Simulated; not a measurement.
# Does MgZn2O3 in P-3m1 form from MgO and ZnO?

Plane-wave DFT with scalar-relativistic PAW potentials, cutoff 420 eV, Γ-centred meshes chosen by cell and gap, Gaussian smearing with energies taken to zero width. Every cell was relaxed (cell and atoms) in a run of its own, within the symmetry of its start. Functional: PBE.

The ternary relaxed to P-3m1, 6 atoms in the computed cell, a = 3.048 Å, c = 7.438 Å; sites (symmetry × multiplicity) Mg -3m. × 1, Zn 3m. × 2, O -3m. × 1 + 3m. × 2.

Total energies hold large constants for each element; a whole number of eV per atom of each element is taken off below, which cancels in a balanced reaction.

| compound | lowest structure computed | structures tried | V (Å³/atom) | gap on mesh (eV) | E (eV per formula unit, common shift removed) |
| --- | --- | --- | --- | --- | --- |
| MgZn2O3 | P-3m1 | 1 | 9.97 | 1.74 | -10.2352 |
| MgO | Fm-3m | 7 | 9.62 | 4.46 | -5.1390 |
| ZnO | P6_3mc | 4 | 12.32 | 0.74 | -2.8466 |

Q: Balance the reaction and work out its energy at 0 K.

A: The balance is MgO + 2 ZnO → MgZn2O3. ΔE = 0.597 eV per formula unit, 99 meV/atom, and the volume changes by -12.7 %. This form of the ternary lies above these binaries, so at 0 K it is at best metastable, by at least this much. The ternary is denser, so pressure favours it: ΔE/ΔV with rigid cells gives about 11 GPa, a scale only, since the binaries may first turn into denser forms of their own. Against the elements it is bound by 1.74 eV/atom, 18 times the size of this reaction energy: the binaries together are bound more strongly still, and stability is decided by the small difference. A lower form of a binary that wasn't tried would raise the value, and a lower form of the ternary would lower it.

Run times: 6 timed runs behind this (inputs of 2 to 6 atoms) took 5.3 to 45 s of wall time each (median 11 s), on 1 to 4 threads of AMD EPYC (Zen 3) or Arm Neoverse V2 (where recorded). Launch command of the longest: `dft run input.yaml --threads 4 --pin off --max-ram 8192MiB --backend cpu --events-out ev --progress --plain --runs-dir out`. Some hosts were shared with other jobs. The program was a development build.
